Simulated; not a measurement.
# NbRh (P4/mmm): further runs

One crystal, NbRh, is run at these levels: PBEsol; tasks: single point, equation of state.

Program: an electronic-structure code. These are calculated values, not measurements. Logs are shortened: lines on timing, memory, paths and dates and some standing lists are left out, and cuts for length are marked.

## (1) Starting point

The structure is tetragonal, space group P4/mmm (No. 123). The conventional cell has a = 2.842 Å, b = 2.842 Å, c = 3.809 Å, α = 90.00°, β = 90.00°, γ = 90.00°. Rh (site symmetry 4/mmm) is surrounded by 8 Nb at 2.77 Å and 4 Rh at 2.84 Å. Nb (site symmetry 4/mmm) has 8 Rh at 2.77 Å and 4 Nb at 2.84 Å as nearest neighbours.

## (2) Single point, PBEsol, 14.46 Å³/atom (volume scaled by 0.94)

Contents of input.yaml:

```yaml
crystal:
  lattice:
    - [2.783983721, 0.0, 0.0]
    - [0.0, 2.783983721, 0.0]
    - [0.0, 0.0, 3.7312434881]
  atoms:
    - { symbol: Rh, position: [0.5, 0.5, 0.5] }
    - { symbol: Nb, position: [0.0, 0.0, 0.0] }
kpoints:
  mp_grid: { grid: [9, 9, 7] }
scf:
  occupations: { method: fermi_dirac, width: 0.05 }
hamiltonian:
  xc: pbesol
  pseudopotentials: { kind: all_electron, lapw: { basis_error: 0.001 } }
output:
  forces: true
  stress: true
  eigenvalues: true
```

Potentials or basis: all-electron LAPW, scalar-relativistic.

The run is started by

```console
$ dft run input.yaml --threads 1 --pin off --max-ram 3072MiB --backend cpu --events-out ev --progress --plain --runs-dir out
```

What it wrote:

```text
Warning: RAYON_NUM_THREADS=1 ignored (pool sized by the plan → 1); use --threads N
LAPW: plane waves up to 8.231 Å⁻¹, error target 1.0e-3 eV per atom; small_component_spin mean_spin; Nb in spheres of 1.324 Å, 29 of its electrons in bands, Dirac shells []; Rh in spheres of 1.388 Å, 27 of its electrons in bands, Dirac shells [] (how accurate: hamiltonian.pseudopotentials.lapw.basis_error, Limitations)
Engine: dft, x86_64-unknown-linux-gnu
Pseudopotentials: kind: all_electron
Pseudopotential: Rh, LAPW, valence charge 27, lapw/all_electron/scalar/gaussian/Rh, Koelling and Harmon's equation, gaussian nucleus
Pseudopotential: Nb, LAPW, valence charge 29, lapw/all_electron/scalar/gaussian/Nb, Koelling and Harmon's equation, gaussian nucleus
Functional definition: PBEsol
  exchange = pbesol_x
  correlation = pbesol_c
Crystal: 2 atoms, lattice volume = 28.919 Å³
Basis set: ecut = 258.1009290274316 eV, 269 PW (Γ), exchange–correlation at level 2
Bands: 34, of which v1, the nominal top of the filled ones, is band 28 counted from 1 (27 counted from 0)
Symmetry: 16 space group operations
Space group: P4/mmm (ITA 123), of the structure as read, at distance tolerance 3.1e-5 Å
k-points: 60 of 567
Non-local potential: Rh, projectors of the file, none
Non-local potential: Nb, projectors of the file, none
Initial density: superposition of atomic densities (chi_scale 0.1, normalization cell, long waves kept (reshape's long-wave potential 0.00 eV rms))
Initial wavefunctions: plane waves of lowest kinetic energy (no species holds an atomic orbital)
Functional: x = pbesol(κ = 0.804, μ = 0.12345679012345678), c = pbesol(β = 0.046)
iter 1 solved again at ethr=7.84e-4 eV; its pass at ethr=1.00e-1 eV (dr2=4.39e-1 eV) is discarded
SCF iter   1: F=—  HF=-234013.842646 eV  |F-HF|=—  |Δ(HF+E_count)|=         —  Δρ=4.54e-2  dr2=4.40e-1  ethr=7.84e-4  ⟨swp⟩=2.3  Hψ=12726  notcnv=0
preconditioner: auto → Kerker (q_TF=auto, 3.046 Å⁻¹)  [metal: Δε(μ)=0.028 eV  Ē_g=16.205 eV  σ=0.050 eV  W_gap=0.14  n_scr=14 (ndim 8)  ℏωp=30.9 eV  f_vac=0.000  D(μ)=1.29/eV (n_scr^D=14)]
SCF iter   2: F=—  HF=-234013.252850 eV  |F-HF|=—  |Δ(HF+E_count)|=   5.90e-1  Δρ=4.81e-2  dr2=1.34e0  ethr=7.84e-4  ⟨swp⟩=2.3  Hψ=6367  notcnv=0  defer=1
SCF iter   3: F=—  HF=-234012.959773 eV  |F-HF|=—  |Δ(HF+E_count)|=   2.93e-1  Δρ=1.82e-2  dr2=8.79e-2  ethr=7.84e-4  ⟨swp⟩=2.1  Hψ=5824  notcnv=0
SCF iter   4: F=—  HF=-234012.875198 eV  |F-HF|=—  |Δ(HF+E_count)|=   8.46e-2  Δρ=1.19e-2  dr2=3.66e-2  ethr=1.57e-4  ⟨swp⟩=2.0  Hψ=5890  notcnv=0
SCF iter   5: F=—  HF=-234012.856346 eV  |F-HF|=—  |Δ(HF+E_count)|=         —  Δρ=4.27e-3  dr2=5.21e-3  ethr=6.54e-5  ⟨swp⟩=2.0  Hψ=5880  notcnv=0
the basis was enlarged: its passes take 1.1 MiB over the memory plan, 1 of 1 planned eigensolver slots
SCF iter   6: F=—  HF=-234012.853896 eV  |F-HF|=—  |Δ(HF+E_count)|=   2.45e-3  Δρ=1.11e-3  dr2=5.32e-4  ethr=9.31e-6  ⟨swp⟩=2.0  Hψ=6017  notcnv=0
SCF iter   7: F=—  HF=-234012.853902 eV  |F-HF|=—  |Δ(HF+E_count)|=   6.30e-6  Δρ=4.63e-4  dr2=1.43e-4  ethr=9.50e-7  ⟨swp⟩=2.0  Hψ=6017  notcnv=0
SCF iter   8: F=—  HF=-234012.853886 eV  |F-HF|=—  |Δ(HF+E_count)|=   1.60e-5  Δρ=1.87e-4  dr2=2.52e-5  ethr=2.54e-7  ⟨swp⟩=2.0  Hψ=6017  notcnv=0
iter 9 solved again at ethr=1.12e-9 eV; its pass at ethr=4.50e-8 eV (dr2=6.28e-7 eV) is discarded
SCF iter   9: F=—  HF=-234012.853880 eV  |F-HF|=—  |Δ(HF+E_count)|=   5.98e-6  Δρ=4.11e-5  dr2=6.28e-7  ethr=1.12e-9  ⟨swp⟩=2.0  Hψ=10174  notcnv=0
SCF iter  10: F=—  HF=-234012.853880 eV  |F-HF|=—  |Δ(HF+E_count)|=   2.81e-7  Δρ=1.72e-5  dr2=1.04e-7  ethr=1.12e-9  ⟨swp⟩=2.0  Hψ=6017  notcnv=0
SCF iter  11: F=-234012.853880 eV  HF=-234012.853880 eV  |F-HF|=2.45e-8  |Δ(HF+E_count)|=   2.50e-8  Δρ=4.28e-6  dr2=6.28e-9  ethr=1.85e-10  ⟨swp⟩=2.1  Hψ=6023  notcnv=0
SCF 1 converged in 11 iterations: F = -234012.853880 eV  dr2 = 6.28e-9
SCF converged after 11 iterations
Free energy (F): -234012.853880 eV
Harris-Foulkes:  -234012.853880 eV  (|F-HF|=2.45e-8)
Internal energy: -234012.842564 eV  (E = F + TS)
E sigma→0 (E₀):  -234012.848222 eV
Entropy (-TS):   -0.011315 eV (-5.658 meV/atom)
Fermi energy:    24.464578 eV
--- Per-component energies (eV) ---
  E_band       = -6346.369373
  E_kinetic    = 243024.649120
  E_xc         = -6900.769281
  E_electrostatic = -470136.722402  (all electrons and nuclei)
  E_smearing   = -0.011315  (= −TS)
  E_closure    = 0.000000  (closes the sum)
  E_atoms      = -233993.032354  (free atoms, spherical and without spin; not in F)
  Σ components = -234012.853880   (vs F -234012.853880, Δ=0.00e0)
  Basis errors (estimates in eV, not in F): energy 2.2e-4 per atom: plane waves 1.8e-4 (9.0e-5 summed), levels above the bands 5.9e-98, relativity 2.0e-8, radial functions 4.0e-5, core shells 1.1e-6; eigenvalues (radial functions only) 2.8e-6; not estimated: angular momenta, meshes, grids; target (lapw.basis_error) 1.0e-3; muffin-tin radii Nb 1.324 Å, Rh 1.388 Å
--- Forces (eV/Å), atoms counted from 1 ---
  atom   1  Rh    -0.00000000    -0.00000000    -0.00000000
  atom   2  Nb    -0.00000000     0.00000000     0.00000000
  max |Σ_I F_I| component: 3.16e-30 eV/Å
--- Stress (GPa, compression-positive) ---
       14.069652      -0.000000       0.000000
       -0.000000      14.069652      -0.000000
        0.000000      -0.000000      19.591436
  P = ⅓ Tr σ = 15.9102 GPa (159.102 kbar)
--- Band table (eV; the first three rows and the last of 60) ---
  k-point 0: bands = ["-318.0514", "-318.0490", "-318.0490", "-272.2489", "-272.2209", "-272.2209", "-272.2132", "-272.1675", "-167.9188", "-167.9132", "-167.9072", "-167.9072", "-167.8950", "-54.0532", "-30.1628", "-22.0514", "-21.8208", "-21.8208", "-6.2837", "-5.6621", "-5.6621", "17.0962", "18.4691", "18.9698", "22.0023", "22.0023", "23.4372", "23.7355", "25.7947", "29.0295", "29.0295", "29.2608", "29.2785", "36.8871"]
  k-point 1: bands = ["-318.0514", "-318.0490", "-318.0490", "-272.2489", "-272.2209", "-272.2209", "-272.2132", "-272.1675", "-167.9188", "-167.9132", "-167.9072", "-167.9072", "-167.8950", "-54.0531", "-30.1645", "-22.0474", "-21.8204", "-21.8204", "-6.3100", "-5.6641", "-5.6641", "17.4177", "18.6705", "19.0978", "22.1235", "22.1235", "23.1656", "23.7689", "25.4432", "28.4933", "28.4933", "28.5303", "29.1818", "37.7687"]
  k-point 2: bands = ["-318.0514", "-318.0490", "-318.0490", "-272.2489", "-272.2209", "-272.2209", "-272.2132", "-272.1675", "-167.9188", "-167.9132", "-167.9072", "-167.9072", "-167.8950", "-54.0528", "-30.1683", "-22.0383", "-21.8196", "-21.8196", "-6.3685", "-5.6688", "-5.6688", "18.2816", "19.2008", "19.4496", "22.4420", "22.4420", "22.5120", "23.8468", "24.4374", "27.0693", "27.4354", "27.4354", "29.0035", "39.8421"]
  k-point 59: bands = ["-318.0514", "-318.0490", "-318.0490", "-272.2489", "-272.2209", "-272.2209", "-272.2132", "-272.1675", "-167.9189", "-167.9132", "-167.9072", "-167.9072", "-167.8950", "-54.0044", "-29.8787", "-22.0675", "-22.0667", "-21.9948", "-6.6831", "-6.6826", "-6.1234", "20.0005", "20.4082", "20.8343", "20.9617", "22.4805", "22.5850", "23.3734", "25.1497", "27.4683", "30.4174", "33.4849", "34.2490", "35.4180"]
```

Run time: 18 s. Hardware: 1 thread of AMD EPYC 7R43 (Zen 3), shared host; peak memory 0.43 GiB.

Results:

```yaml
Free_energy: -234012.8539 eV
Pressure: 15.9 GPa
Band_gap_on_the_k_mesh: none (metal or under the smearing width)
```

## (3) Single point, PBEsol, 14.77 Å³/atom (volume scaled by 0.96)

input.yaml, as its differences from that of step 2:

```diff
@@ -2,5 +2,5 @@
   lattice:
-    - [2.783983721, 0.0, 0.0]
-    - [0.0, 2.783983721, 0.0]
-    - [0.0, 0.0, 3.7312434881]
+    - [2.8035898861, 0.0, 0.0]
+    - [0.0, 2.8035898861, 0.0]
+    - [0.0, 0.0, 3.7575207164]
   atoms:
```

Potentials or basis: all-electron LAPW, scalar-relativistic.

The run is started by

```console
$ dft run input.yaml --threads 1 --pin off --max-ram 3072MiB --backend cpu --events-out ev --progress --plain --runs-dir out
```

Wall time 18 s (1 thread of AMD EPYC 7R43 (Zen 3), shared host); peak memory 0.43 GiB.

The run converged. Its results:

```yaml
Free_energy: -234012.9027 eV
Pressure: 9.6 GPa
Band_gap_on_the_k_mesh: none (metal or under the smearing width)
```

## (4) Single point, PBEsol, 15.07 Å³/atom (volume scaled by 0.98)

input.yaml, as its differences from that of step 3:

```diff
@@ -2,5 +2,5 @@
   lattice:
-    - [2.8035898861, 0.0, 0.0]
-    - [0.0, 2.8035898861, 0.0]
-    - [0.0, 0.0, 3.7575207164]
+    - [2.8229255998, 0.0, 0.0]
+    - [0.0, 2.8229255998, 0.0]
+    - [0.0, 0.0, 3.7834354713]
   atoms:
```

The run is started by

```console
$ dft run input.yaml --threads 1 --pin off --max-ram 3072MiB --backend cpu --events-out ev --progress --plain --runs-dir out
```

Run time: 17 s. Hardware: 1 thread of AMD EPYC 7R43 (Zen 3), shared host; peak memory 0.43 GiB.

It converged, with:

| Quantity | Value |
| --- | --- |
| Free energy | -234012.9287 eV |
| Pressure | 4.0 GPa |
| Band gap on the k mesh | none (metal or under the smearing width) |

## (5) Single point, PBEsol, 15.38 Å³/atom

input.yaml, as its differences from that of step 4:

```diff
@@ -2,5 +2,5 @@
   lattice:
-    - [2.8229255998, 0.0, 0.0]
-    - [0.0, 2.8229255998, 0.0]
-    - [0.0, 0.0, 3.7834354713]
+    - [2.842, 0.0, 0.0]
+    - [0.0, 2.842, 0.0]
+    - [0.0, 0.0, 3.809]
   atoms:
```

The run is started by

```console
$ dft run input.yaml --threads 1 --pin off --max-ram 3072MiB --backend cpu --events-out ev --progress --plain --runs-dir out
```

Run time: 17 s. Hardware: 1 thread of AMD EPYC 7R43 (Zen 3), shared host; peak memory 0.42 GiB.

It converged, with:

| Property | Result |
| --- | --- |
| Free energy | -234012.9343 eV |
| Pressure | -1.0 GPa |
| Band gap on the k mesh | none (metal or under the smearing width) |

## (6) Single point, PBEsol, 15.69 Å³/atom (volume scaled by 1.02)

input.yaml, as its differences from that of step 5:

```diff
@@ -2,5 +2,5 @@
   lattice:
-    - [2.842, 0.0, 0.0]
-    - [0.0, 2.842, 0.0]
-    - [0.0, 0.0, 3.809]
+    - [2.8608217406, 0.0, 0.0]
+    - [0.0, 2.8608217406, 0.0]
+    - [0.0, 0.0, 3.8342259007]
   atoms:
```

Potentials or basis: all-electron LAPW, scalar-relativistic.

The run is started by

```console
$ dft run input.yaml --threads 1 --pin off --max-ram 3072MiB --backend cpu --events-out ev --progress --plain --runs-dir out
```

Wall time 16 s (1 thread of AMD EPYC 7R43 (Zen 3), shared host); peak memory 0.43 GiB.

The run converged. Its results:

```
Free energy            : -234012.9215 eV
Pressure               : -5.6 GPa
Band gap on the k mesh : none (metal or under the smearing width)
```

## (7) Single point, PBEsol, 16.00 Å³/atom (volume scaled by 1.04)

input.yaml, as its differences from that of step 6:

```diff
@@ -2,5 +2,5 @@
   lattice:
-    - [2.8608217406, 0.0, 0.0]
-    - [0.0, 2.8608217406, 0.0]
-    - [0.0, 0.0, 3.8342259007]
+    - [2.8793990257, 0.0, 0.0]
+    - [0.0, 2.8793990257, 0.0]
+    - [0.0, 0.0, 3.8591241692]
   atoms:
```

The run is started by

```console
$ dft run input.yaml --threads 1 --pin off --max-ram 3072MiB --backend cpu --events-out ev --progress --plain --runs-dir out
```

Run time: 16 s. Hardware: 1 thread of AMD EPYC 7R43 (Zen 3), shared host; peak memory 0.43 GiB.

It converged, with:

* Free energy: -234012.8922 eV
* Pressure: -9.6 GPa
* Band gap on the k mesh: none (metal or under the smearing width)

## (8) Single point, PBEsol, 16.31 Å³/atom (volume scaled by 1.06)

input.yaml, as its differences from that of step 7:

```diff
@@ -2,5 +2,5 @@
   lattice:
-    - [2.8793990257, 0.0, 0.0]
-    - [0.0, 2.8793990257, 0.0]
-    - [0.0, 0.0, 3.8591241692]
+    - [2.8977396413, 0.0, 0.0]
+    - [0.0, 2.8977396413, 0.0]
+    - [0.0, 0.0, 3.8837052406]
   atoms:
```

The run is started by

```console
$ dft run input.yaml --threads 1 --pin off --max-ram 3072MiB --backend cpu --events-out ev --progress --plain --runs-dir out
```

It took 16 s on 1 thread of AMD EPYC 7R43 (Zen 3), shared host; peak memory 0.42 GiB.

Results (log left out):

| Quantity | Value |
| --- | --- |
| Free energy | -234012.8482 eV |
| Pressure | -13.2 GPa |
| Band gap on the k mesh | none (metal or under the smearing width) |

## (9) Equation of state, PBEsol

Potentials or basis: all-electron LAPW, scalar-relativistic.

This step only gathers the single runs of the series.

What came out:

* Equilibrium volume: 15.32 Å³/atom
* Bulk modulus at fixed shape and positions: 243 GPa
* Pressure derivative of the bulk modulus: 4.4

Energy against volume, from the lowest point:
| volume (Å³/atom) | energy (meV/atom) |
| --- | --- |
| 14.460 | 40.20 |
| 14.767 | 15.78 |
| 15.075 | 2.77 |
| 15.383 | 0.00 |
| 15.690 | 6.40 |
| 15.998 | 21.04 |
| 16.306 | 43.05 |

Caveat: the cell was scaled at fixed shape and fractional positions, which overstates the stiffness of a crystal with free parameters, most of all of layers and chains.
